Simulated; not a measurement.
# SiO$_{2}$: symmetry broken, then relaxed

These are results of DFT LDA, scalar-relativistic, plane waves, PAW, not measurements. Cutoff 420 eV, Γ-centred 4×4×4 k-points, Gaussian smearing of 0.05 eV. No spin polarisation. Energies are free energies at this smearing, counted from the undisturbed cell; pressure is positive in compression.

Reference structure (relaxed at this level; this form isn't the usual structure):

```
CELL_PARAMETERS angstrom
4.95082 0.00000 0.00000
0.00000 4.95082 0.00000
0.00000 0.00000 6.88320
ATOMIC_POSITIONS crystal
Si 0.30357 0.30357 0.00000
Si 0.19643 0.80357 0.25000
Si 0.69643 0.69643 0.50000
Si 0.80357 0.19643 0.75000
O 0.23764 0.11173 0.18256
O 0.38827 0.73764 0.43256
O 0.76236 0.88827 0.68256
O 0.61173 0.26236 0.93256
O 0.73764 0.38827 0.56744
O 0.88827 0.76236 0.31744
O 0.26236 0.61173 0.06744
O 0.11173 0.23764 0.81744
```

The atoms are displaced (Å, in the unstrained cell):

| atom | ux | uy | uz |
| --- | --- | --- | --- |
| Si1 | -0.013 | -0.004 | -0.050 |
| Si2 | -0.041 | -0.052 | 0.076 |
| Si3 | -0.059 | -0.067 | 0.016 |
| Si4 | -0.007 | 0.028 | 0.050 |
| O5 | 0.072 | -0.005 | -0.053 |
| O6 | 0.077 | -0.011 | 0.023 |
| O7 | -0.004 | 0.026 | -0.023 |
| O8 | 0.049 | 0.063 | -0.007 |
| O9 | -0.020 | 0.076 | -0.071 |
| O10 | -0.021 | 0.019 | -0.048 |
| O11 | 0.000 | -0.034 | 0.047 |
| O12 | -0.032 | -0.038 | 0.039 |

Cell and atoms are then relaxed.

Does the relaxation return to the undisturbed structure?

Yes (up to a choice of domain or origin): same space group and volume, and an energy 0.0 meV/atom from it. The disturbance itself cost 133.6 meV/atom. The final space group reads P4_12_12 (tolerance 0.05 Å) and the volume changes by 0.23 %.

Final structure:

```xyz
12
Lattice="4.9539 -0.0015 -0.0007 -0.0015 4.9542 0.0002 -0.0010 0.0002 6.8900" Properties=species:S:1:pos:R:3 pbc="T T T"
Si    1.5023    1.5010    0.0000
Si    0.9729    3.9779    1.7228
Si    3.4498    3.4518    3.4446
Si    3.9781    0.9748    5.1665
O     1.1861    0.5475    1.2562
O     1.9242    3.6476    2.9771
O     3.7670    4.4047    4.7010
O     3.0261    1.3064    6.4199
O     3.6612    1.9277    3.9100
O     4.4012    3.7821    2.1904
O     1.2912    3.0246    0.4671
O     0.5492    1.1713    5.6364
```

The relaxation, step by step (energy from the first step; small jumps at an unchanged geometry come where the plane waves are selected anew for the new cell):

```
step  ΔE (meV/atom) largest force component (eV/Å) pressure (GPa)
   1            0.0                           8.376            4.56
   2          -77.9                           4.453            1.71
   3         -133.1                           0.074           -0.12
   4         -133.4                           0.005           -0.05
   5         -133.6                           0.005           -0.03
```

Cost: 3 runs of about 3.2 core-minutes in all, on Arm Neoverse V2 (shared hosts).